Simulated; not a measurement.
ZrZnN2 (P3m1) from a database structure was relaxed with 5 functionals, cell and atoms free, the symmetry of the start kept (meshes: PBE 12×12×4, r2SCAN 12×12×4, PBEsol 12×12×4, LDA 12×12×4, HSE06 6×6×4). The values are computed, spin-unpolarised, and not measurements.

The LDA result:
```cif
data_structure
_symmetry_space_group_name_H-M 'P 1'
_symmetry_Int_Tables_number 1
_cell_length_a 3.2381
_cell_length_b 3.2381
_cell_length_c 5.1810
_cell_angle_alpha 90.000
_cell_angle_beta 90.000
_cell_angle_gamma 120.000
_cell_volume 47.05
loop_
_atom_site_label
_atom_site_type_symbol
_atom_site_fract_x
_atom_site_fract_y
_atom_site_fract_z
_atom_site_occupancy
Zr1 Zr 0.00000 0.00000 0.00366 1
Zn1 Zn 0.66667 0.33333 0.44833 1
N1 N 0.33333 0.66667 0.26247 1
N2 N 0.66667 0.33333 0.81552 1
```

Space group P3m1 (No. 156), trigonal; a = 3.238 Å, c = 5.181 Å in the conventional setting, 11.76 Å³ an atom. Around Zr lie 6 N at 2.11–2.30 Å; around Zn lie 4 N at 1.90–2.10 Å; around N lie 3 Zn at 2.10 Å and 3 Zr at 2.30 Å; around N lie 1 Zn at 1.90 Å and 3 Zr at 2.11 Å.

(1) What lattice does r2SCAN give?

(2) How does the cell change with HSE06?

(3) Held at the r2SCAN cell, what mean stress do LDA and PBE find, and does its sign point to their own minimum?

Answers

(1) a = 3.279 Å, c = 5.275 Å; the volume differs by +4.4 % from LDA's. Around Zr lie 6 N at 2.13–2.33 Å; around Zn lie 4 N at 1.93–2.14 Å; around N lie 3 Zn at 2.14 Å and 3 Zr at 2.33 Å (further sites aren't listed).

(2) a = 3.272 Å, c = 5.284 Å; the volume differs by +4.1 % from LDA's. Zr has 6 N at 2.12–2.32 Å; Zn has 4 N at 1.94–2.15 Å; N has 3 Zn at 2.15 Å and 3 Zr at 2.32 Å (further sites aren't listed).

(3) Yes. LDA -8.09 GPa, and its relaxed volume is -4.2 % from r2SCAN's; PBE +2.93 GPa, and its relaxed volume is +1.7 % from r2SCAN's. Compression counts positive, so a positive stress asks for a larger cell.

Wall time of the runs with 4 atoms in the input: LDA single point, 13 s; PBE band structure, 15 s; PBEsol relaxation, 52 s; LDA relaxation, 52 s; PBE relaxation, 55 s; r2SCAN relaxation, 1.7 min; HSE06 relaxation, 6.5 min. They ran on 2 threads of Arm Neoverse N1. Launch command: `dft run input.yaml --threads 2 --pin off --max-ram 2211MiB --backend cpu --events-out ev --progress --plain --runs-dir out`. Each time covers all that its run computed. The hosts were shared, and the program was a development build.
